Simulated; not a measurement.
## Zn8B3H3O14: do the settings matter for the field gradients?

Cell: a computed structure from the Materials Project (it need not be an observed phase), taken as it stands.

```yaml
crystal:
  lattice:
    - [4.11938, 2.37833, 5.95853]
    - [-4.11938, 2.37833, 5.95853]
    - [0.00000, -4.75665, 5.95853]
  atoms:
    - { symbol: Zn, position: [0.40823, 0.40823, 0.40823] }
    - { symbol: Zn, position: [0.51732, 0.95574, 0.77066] }
    - { symbol: Zn, position: [0.77066, 0.51732, 0.95574] }
    - { symbol: Zn, position: [0.48268, 0.22934, 0.04426] }
    - { symbol: Zn, position: [0.95574, 0.77066, 0.51732] }
    - { symbol: Zn, position: [0.22934, 0.04426, 0.48268] }
    - { symbol: Zn, position: [0.59177, 0.59177, 0.59177] }
    - { symbol: Zn, position: [0.04426, 0.48268, 0.22934] }
    - { symbol: B, position: [0.79811, 0.20189, 0.50000] }
    - { symbol: B, position: [0.20189, 0.50000, 0.79811] }
    - { symbol: B, position: [0.50000, 0.79811, 0.20189] }
    - { symbol: H, position: [0.00000, 0.86028, 0.13972] }
    - { symbol: H, position: [0.86028, 0.13972, 0.00000] }
    - { symbol: H, position: [0.13972, 0.00000, 0.86028] }
    - { symbol: O, position: [0.74312, 0.25688, 0.00000] }
    - { symbol: O, position: [0.70350, 0.70350, 0.70350] }
    - { symbol: O, position: [0.00000, 0.74312, 0.25688] }
    - { symbol: O, position: [0.45775, 0.81854, 0.38858] }
    - { symbol: O, position: [0.38858, 0.45775, 0.81854] }
    - { symbol: O, position: [0.03231, 0.50000, 0.96769] }
    - { symbol: O, position: [0.54225, 0.61142, 0.18146] }
    - { symbol: O, position: [0.25688, 0.00000, 0.74312] }
    - { symbol: O, position: [0.18146, 0.54225, 0.61142] }
    - { symbol: O, position: [0.81854, 0.38858, 0.45775] }
    - { symbol: O, position: [0.96769, 0.03231, 0.50000] }
    - { symbol: O, position: [0.29650, 0.29650, 0.29650] }
    - { symbol: O, position: [0.61142, 0.18146, 0.54225] }
    - { symbol: O, position: [0.50000, 0.96769, 0.03231] }
```

Atoms are numbered from 1 in the order listed; like atoms form one site, named after its first atom.

Reference run. Computed with an electronic-structure code: DFT, PBE, plane waves and PAW, scalar-relativistic, 420 eV cutoff, Γ-centred 3×3×3 k-points, Fermi–Dirac smearing 0.02 eV.

Problem. The input is changed as follows: `hamiltonian.dispersion`: not typed → d4. What happens to V_zz (10²¹ V/m²) and η?

Solution. 

| site | atom | V_zz reference | η reference | V_zz changed | η changed |
| --- | --- | --- | --- | --- | --- |
| Zn1 | 1 | -1.29 | 0.00 | -1.29 | 0.00 |
| Zn2 | 2 | 1.49 | 0.94 | 1.49 | 0.94 |
| B | 9 | 2.43 | 0.07 | 2.43 | 0.07 |
| H | 12 | 4.71 | 0.06 | 4.71 | 0.06 |
| O15 | 15 | 13.77 | 0.87 | 13.77 | 0.87 |
| O16 | 16 | 1.73 | 0.00 | 1.73 | 0.00 |
| O18 | 18 | -7.80 | 0.41 | -7.80 | 0.41 |
| O20 | 20 | 5.51 | 0.96 | 5.51 | 0.96 |

All printed values agree. The dispersion term depends on the positions alone and leaves the density as it is. SCF iterations: 9 and 9.

Of two timed runs behind this (inputs of 28 atoms), the shorter took 24 s of wall time and the longer 26 s, on one thread of Intel Xeon 6975P-C (Granite Rapids). Launch command: `dft run input.yaml --threads 1 --pin off --max-ram 2560MiB --backend cpu --events-out ev --progress --plain --runs-dir out`. The hosts were shared, and the program was a development build.
